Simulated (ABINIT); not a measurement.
# InAs (F-43m) in ABINIT: notebook

The runs below take InAs through equation of state, band structure, with PBEsol, BP86, rSCAN.

All numbers are computed with ABINIT 10.8.3 (patched build); they aren't measurements. Logs are shortened: lines on timing, memory, paths and dates and some standing lists are left out, and cuts for length are marked. The log counts tension as positive stress, the text compression.

**Experimental background.**

A printed reference work, data compilation reports, for a bulk crystal of InAs at 4.2 K: band gap 0.418 eV (direct).

The runs below are set against these values where they give the same quantity.

### 1 Starting point

The structure is cubic, space group F-43m (No. 216). The conventional cell has a = 6.036 Å, b = 6.036 Å, c = 6.036 Å, α = 90.00°, β = 90.00°, γ = 90.00°. In (site symmetry -43m) is surrounded by 4 As at 2.61 Å. As (site symmetry -43m) has 4 In at 2.61 Å as nearest neighbours.

### 2 Equation of state, PBEsol

run.abi reads:

```
# Datasets: one volume each
ndtset 7
getwfk -1
scalecart1 3*0.9795861087
scalecart2 3*0.9864848297
scalecart3 3*0.9932883884
scalecart4 3*1.0000000000
scalecart5 3*1.0066227096
scalecart6 3*1.0131594038
scalecart7 3*1.0196128224

# Pseudopotentials
pp_dirpath "./"
pseudos "In.GGA_PBE-JTH_sp.xml, As.GGA_PBE-JTH_sp.xml"

# Structure
acell 3*1.0 Angstrom
rprim
     0.0000000000     3.0180000000     3.0180000000
     3.0180000000     0.0000000000     3.0180000000
     3.0180000000     3.0180000000     0.0000000000
ntypat 2
znucl 49 33
natom 2
typat 1 2
xred
     0.0000000000     0.0000000000     0.0000000000
     0.7500000000     0.7500000000     0.7500000000

# Plane-wave basis
ecut 15.0
pawecutdg 30.0

# k points
kptopt 1
ngkpt 8 8 8
nshiftk 1
shiftk 0.0 0.0 0.0

# Exchange and correlation
ixc -116133

# Bands and occupations
nband 8
occopt 3
tsmear 0.00183747

# SCF cycle
nstep 100
tolvrs 1.0e-9

# Output
iomode 3
prtwf 1
prtden 0
prteig 0
prtebands 0
enunit 1
```

Potentials or basis: JTH PAW PBE v2.0 sp.

Launch:

```console
$ abinit run.abi > log 2>&1
```

run.abo:

```text
.Version 10.8.3 of ABINIT
 DATASET    1 : space group F-4 3 m (#216); Bravais cF (face-center cubic)
================================================================================
 Values of the parameters that define the memory need for DATASET  1.
     intxc =       0    ionmov =       0      iscf =      17    lmnmax =      13
     lnmax =       5     mgfft =      30  mpssoang =       3    mqgrid =    3001
     natom =       2  nloc_mem =       2    nspden =       1   nspinor =       1
    nsppol =       1      nsym =      24    n1xccc =       1    ntypat =       2
    occopt =       3   xclevel =       2
       mpw =         982          nfft =       27000          nkpt =          29
 PAW method is used; the additional fine FFT grid is defined by:
   mgfftf=        40    nfftf =     64000
================================================================================
================================================================================
[... 71 lines left out ...]
 DATASET    7 : space group F-4 3 m (#216); Bravais cF (face-center cubic)
================================================================================
 Values of the parameters that define the memory need for DATASET  7.
     intxc =       0    ionmov =       0      iscf =      17    lmnmax =      13
     lnmax =       5     mgfft =      30  mpssoang =       3    mqgrid =    3001
     natom =       2  nloc_mem =       2    nspden =       1   nspinor =       1
    nsppol =       1      nsym =      24    n1xccc =       1    ntypat =       2
    occopt =       3   xclevel =       2
       mpw =        1101          nfft =       27000          nkpt =          29
 PAW method is used; the additional fine FFT grid is defined by:
   mgfftf=        45    nfftf =     91125
================================================================================
================================================================================

--------------------------------------------------------------------------------
------------- Echo of variables that govern the present computation ------------
--------------------------------------------------------------------------------
 -outvars: echo values of preprocessed input variables --------
            acell      1.8897261259E+00  1.8897261259E+00  1.8897261259E+00 Bohr
              amu      1.14820000E+02  7.49215900E+01
             ecut      1.50000000E+01 Hartree
           enunit           1
           getwfk          -1
              ixc     -116133
           jdtset        1    2    3    4    5    6    7
         kptrlatt        8    0    0      0    8    0      0    0    8
          kptrlen1     6.32070768E+01
          kptrlen2     6.36522117E+01
          kptrlen3     6.40912064E+01
          kptrlen4     6.45242682E+01
          kptrlen5     6.49515937E+01
          kptrlen6     6.53733691E+01
          kptrlen7     6.57897712E+01
            natom           2
            nband           8
           ndtset           7
            ngfft          30      30      30
          ngfftdg1         40      40      40
          ngfftdg2         40      40      40
[... 74 lines left out ...]

 chkinp: Checking input parameters for consistency, jdtset=   1.

 chkinp: Checking input parameters for consistency, jdtset=   2.
[... 36 lines left out ...]
 getcut: wavevector=  0.0000  0.0000  0.0000  ngfft=  40  40  40
         ecut(hartree)=     30.000   => boxcut(ratio)=   2.05333

--- Pseudopotential description ------------------------------------------------
- pspini: atom type   1  psp file is ./In.GGA_PBE-JTH_sp.xml
 Pseudopotential format is: paw10
 basis_size (lnmax)=  5 (lmn_size= 13), orbitals=   0   0   1   1   2
 Spheres core radius: rc_sph= 2.90115454
 Shapefunction is SIN type: shapef(r)=[sin(pi*r/rshp)/(pi*r/rshp)]**2
 Radius for shape functions =  2.20905649
 Compensation charge density is not taken into account in XC energy/potential

- pspini: atom type   2  psp file is ./As.GGA_PBE-JTH_sp.xml
 Pseudopotential format is: paw10
 basis_size (lnmax)=  4 (lmn_size=  8), orbitals=   0   0   1   1
 Spheres core radius: rc_sph= 2.10391912
 Shapefunction is BESSEL type: shapef(r,l)=aa(1,l)*jl(q(1,l)*r)+aa(2,l)*jl(q(2,l)*r)
 Radius for shape functions =  1.80731519
 Compensation charge density is not taken into account in XC energy/potential

   5.19400645E+02                                ecore*ucvol(ha*bohr**3)
--------------------------------------------------------------------------------

[... 1182 lines left out ...]
-Cartesian components of stress tensor (GPa)         [Pressure= -6.4148E-01 GPa]
- sigma(1 1)=  6.41478634E-01  sigma(3 2)=  0.00000000E+00
- sigma(2 2)=  6.41478634E-01  sigma(3 1)=  0.00000000E+00
- sigma(3 3)=  6.41478634E-01  sigma(2 1)=  0.00000000E+00

== END DATASET(S) ==============================================================
================================================================================

 -outvars: echo values of variables after computation  --------
            acell      1.8897261259E+00  1.8897261259E+00  1.8897261259E+00 Bohr
           etotal1    -8.5278366592E+00
           etotal2    -8.5296095857E+00
           etotal3    -8.5309521416E+00
           etotal4    -8.5318901938E+00
           etotal5    -8.5324726244E+00
           etotal6    -8.5327403051E+00
           etotal7    -8.5327188540E+00
            fcart1     6.0246029192E-30  6.0246029192E-30 -1.8073808758E-29
                      -6.0246029192E-30 -6.0246029192E-30  1.8073808758E-29
            fcart2    -0.0000000000E+00 -0.0000000000E+00 -0.0000000000E+00
                      -0.0000000000E+00 -0.0000000000E+00 -0.0000000000E+00
            fcart3    -0.0000000000E+00 -0.0000000000E+00 -0.0000000000E+00
                      -0.0000000000E+00 -0.0000000000E+00 -0.0000000000E+00
            fcart4    -0.0000000000E+00 -0.0000000000E+00 -0.0000000000E+00
                      -0.0000000000E+00 -0.0000000000E+00 -0.0000000000E+00
            fcart5     2.3451159104E-29  2.3451159104E-29 -7.0353477311E-29
                      -2.3451159104E-29 -2.3451159104E-29  7.0353477311E-29
[... 38 lines left out ...]
                       0.0000000000E+00  0.0000000000E+00  0.0000000000E+00
           xangst1     0.0000000000E+00  0.0000000000E+00  0.0000000000E+00
                       4.4345863141E+00  4.4345863141E+00  4.4345863141E+00
           xangst2     0.0000000000E+00  0.0000000000E+00  0.0000000000E+00
                       4.4658168241E+00  4.4658168241E+00  4.4658168241E+00
           xangst3     0.0000000000E+00  0.0000000000E+00  0.0000000000E+00
                       4.4966165343E+00  4.4966165343E+00  4.4966165343E+00
           xangst4     0.0000000000E+00  0.0000000000E+00  0.0000000000E+00
                       4.5270000000E+00  4.5270000000E+00  4.5270000000E+00
           xangst5     0.0000000000E+00  0.0000000000E+00  0.0000000000E+00
                       4.5569810064E+00  4.5569810064E+00  4.5569810064E+00
           xangst6     0.0000000000E+00  0.0000000000E+00  0.0000000000E+00
                       4.5865726210E+00  4.5865726210E+00  4.5865726210E+00
           xangst7     0.0000000000E+00  0.0000000000E+00  0.0000000000E+00
                       4.6157872470E+00  4.6157872470E+00  4.6157872470E+00
             xred      0.0000000000E+00  0.0000000000E+00  0.0000000000E+00
                       7.5000000000E-01  7.5000000000E-01  7.5000000000E-01
 Calculation completed.
```

It took 57 s on 1 thread of Arm Neoverse V2, shared host; peak memory 0.14 GiB.

What came out:

```
Equilibrium volume                      : 28.82 Å³/atom
Bulk modulus                            : 57 GPa
Pressure derivative of the bulk modulus : 4.6 (rough: it moves with the points fitted)
```

Energy against volume, from the lowest point:
| volume (Å³/atom) | energy (meV/atom) |
| --- | --- |
| 25.840 | 66.72 |
| 26.389 | 42.60 |
| 26.939 | 24.33 |
| 27.489 | 11.57 |
| 28.039 | 3.64 |
| 28.588 | 0.00 |
| 29.138 | 0.29 |

Caveat: the cutoff is too short for stress, so the log's stress isn't used; pressures at fixed basis lie under the slope of the energies; the PAW data sets were made with another functional, which shifts forces and pressure a little; this set keeps more shells in the core, which shifts pressures and gaps; the atomic spheres overlap.

### 3 Equation of state, BP86

run.abi: that of step 2 with these lines changed.

```diff
@@ -16,7 +16,7 @@
 # Structure
-acell 3*1.0 Angstrom
+acell 3*1.0
 rprim
-     0.0000000000     3.0180000000     3.0180000000
-     3.0180000000     0.0000000000     3.0180000000
-     3.0180000000     3.0180000000     0.0000000000
+     0.0000000000     5.7031934441     5.7031934441
+     5.7031934441     0.0000000000     5.7031934441
+     5.7031934441     5.7031934441     0.0000000000
 ntypat 2
@@ -40,3 +40,3 @@
 # Exchange and correlation
-ixc -116133
+ixc -106132
 
@@ -45,3 +45,3 @@
 occopt 3
-tsmear 0.00183747
+tsmear 0.05 eV
```

Potentials or basis: JTH PAW PBE v2.0 sp.

Launch:

```console
$ abinit run.abi > log 2>&1
```

Wall time 49 s (1 thread of Arm Neoverse V2, shared host); peak memory 0.14 GiB.

The run converged. Its results:

```yaml
Equilibrium_volume: "30.24 Å³/atom (rough: see the caveat)"
Bulk_modulus: 49 GPa (rough)
```

Energy against volume, from the lowest point:
| volume (Å³/atom) | energy (meV/atom) |
| --- | --- |
| 25.840 | 125.41 |
| 26.389 | 90.67 |
| 26.939 | 62.01 |
| 27.489 | 39.33 |
| 28.039 | 21.77 |
| 28.588 | 8.78 |
| 29.138 | 0.00 |

Caveat: the cutoff is too short for stress, so the log's stress isn't used; pressures at fixed basis lie under the slope of the energies; the minimum lies near or beyond the end of the volumes run; the PAW data sets were made with another functional, which shifts forces and pressure a little; this set keeps more shells in the core, which shifts pressures and gaps; the atomic spheres overlap.

### 4 Band structure, rSCAN

run.abi reads:

```
# Datasets: ground state, then fixed potential
ndtset 2

# Pseudopotentials
pp_dirpath "./"
pseudos "In.GGA_PBE-JTH_sp.xml, As.GGA_PBE-JTH_sp.xml"

# Structure
acell 4.2680965312 4.2680965312 4.2680965312 Angstrom
rprim
     0.0000000000     0.7071067812     0.7071067812
     0.7071067812     0.0000000000     0.7071067812
     0.7071067812     0.7071067812     0.0000000000
ntypat 2
znucl 49 33
natom 2
typat 1 2
xred
     0.0000000000     0.0000000000     0.0000000000
     0.7500000000     0.7500000000     0.7500000000

# Plane-wave basis
ecut 489.804952 eV
pawecutdg 36.0

# Exchange and correlation
ixc -493494
usekden 1
pawxcdev 0

# Bands and occupations
occopt 3
tsmear 0.05 eV

# SCF cycle
nstep 100

# Output
iomode 3
prtwf 0
prteig 0
prtebands 0
enunit 2
prtden1 1
prtkden1 1

# Dataset 1
kptopt1 1
ngkpt1 8 8 8
nshiftk1 1
shiftk1 0.0 0.0 0.0
nband1 8
tolvrs1 1.0e-8

# Dataset 2: bands along G-X-W-K-G-L-U-W-L-K
iscf2 -2
getden2 1
getkden2 1
nband2 12
nbdbuf2 2
tolwfr2 1.0e-12
kptopt2 -9
ndivsm2 5
prteig2 1
kptbounds2
     0.0000000000     0.0000000000     0.0000000000
     0.5000000000     0.0000000000     0.5000000000
     0.5000000000     0.2500000000     0.7500000000
     0.3750000000     0.3750000000     0.7500000000
     0.0000000000     0.0000000000     0.0000000000
     0.5000000000     0.5000000000     0.5000000000
     0.6250000000     0.2500000000     0.6250000000
     0.5000000000     0.2500000000     0.7500000000
     0.5000000000     0.5000000000     0.5000000000
     0.3750000000     0.3750000000     0.7500000000
```

Launch:

```console
$ abinit run.abi > log 2>&1
```

It took 88 s on 1 thread of Arm Neoverse V2, shared host; peak memory 0.14 GiB.

The run converged. Its results:

```
Free energy            : 394.0286 eV
Band gap on the k mesh : 0.28 eV, direct
```

Levels at the corners of the path, in eV from the valence-band top:
```csv
point,band 1,band 2,band 3,band 4,band 5,band 6,band 7,band 8
Γ,-12.33,0.00,0.00,0.00,0.28,4.32,4.32,4.32
X,-10.45,-5.96,-2.40,-2.40,1.80,2.36,9.97,9.98
W,-10.42,-5.79,-3.08,-2.95,4.62,4.68,5.55,6.55
K,-10.48,-5.81,-3.39,-2.01,2.42,4.70,7.95,8.02
Γ,-12.33,0.00,0.00,0.00,0.28,4.32,4.32,4.32
L,-10.99,-5.90,-1.02,-1.02,1.34,5.07,5.07,7.38
U,-10.48,-5.81,-3.39,-2.01,2.42,4.70,7.95,8.02
W,-10.42,-5.79,-3.08,-2.95,4.62,4.68,5.55,6.55
L,-10.99,-5.90,-1.02,-1.02,1.34,5.07,5.07,7.38
K,-10.48,-5.81,-3.39,-2.01,2.42,4.70,7.95,8.02
```

Caveat: the cutoff is too short for stress, so the log's stress isn't used; totals of a meta-GGA on PAW files have another zero than those of a GGA; the PAW data sets were made with another functional, which shifts forces and pressure a little; spin-orbit coupling is left out, which moves the levels of the heavy elements; this set keeps more shells in the core, which shifts pressures and gaps; the atomic spheres overlap.

### 5 Comparison with measurements

Step 4. Against the measured gap of InAs, 0.418 eV (direct; 4.2 K; a printed reference work, data compilation), the calculated 0.28 eV is off by -0.14 eV. Spin-orbit coupling on As, In is left out. The value is that of rSCAN, without temperature or zero-point motion.
